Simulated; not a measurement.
**Cu3Pt: zone-centre modes under pressure**

Cu3Pt, Pm-3m, a = 3.667 Å. The structure is a COD entry; whether it is the stable form wasn't checked. The program: PBEsol, PAW, 420 eV, Γ-centred 12×12×12 mesh on 4 atoms, Fermi-Dirac smearing 0.15 eV; no spin polarisation. Cell and atoms are relaxed at each pressure with the symmetry kept; optical modes at Γ by linear response, in cm⁻¹, matched by rank (the highest 3 distinct ones).

| P (GPa) | V (Å³/atom) | ω1 | ω2 | ω3 |
| --- | --- | --- | --- | --- |
| 0 | 12.331 | 142.9 | 186.7 | 240.2 |
| 5 | 12.041 | ? | ? | ? |
| 15 | 11.565 | 160.5 | 215.3 | 278.4 |

Get each mode's Grüneisen parameter γ = −d ln ω/d ln V from the other rows and predict the missing frequencies.

ln(V/V0) = 0.0000, -0.0238, -0.0641; a line through ln(ω/ω0) of the 2 known rows gives ω1: γ = 1.812, predicted 149.2, computed 149.3; ω2: γ = 2.224, predicted 196.8, computed 197.2; ω3: γ = 2.302, predicted 253.7, computed 254.2. The worst miss is 0.2 %, or 3 % of the shift under pressure, so a constant γ serves at that level. In a metal these frequencies hang on the mesh and smearing.

Spin–orbit coupling is left out, which can shift energies with elements as heavy as these.

Cost: 3 timed runs behind this (PBEsol phonon) needed 4.9 to 7.9 min of wall time each, on one thread of Arm Neoverse V2. Launch command: `dft run input.yaml --threads 1 --pin off --max-ram 3072MiB --backend cpu --events-out ev --progress --plain --runs-dir out`. The hosts were shared, and the program was a development build.
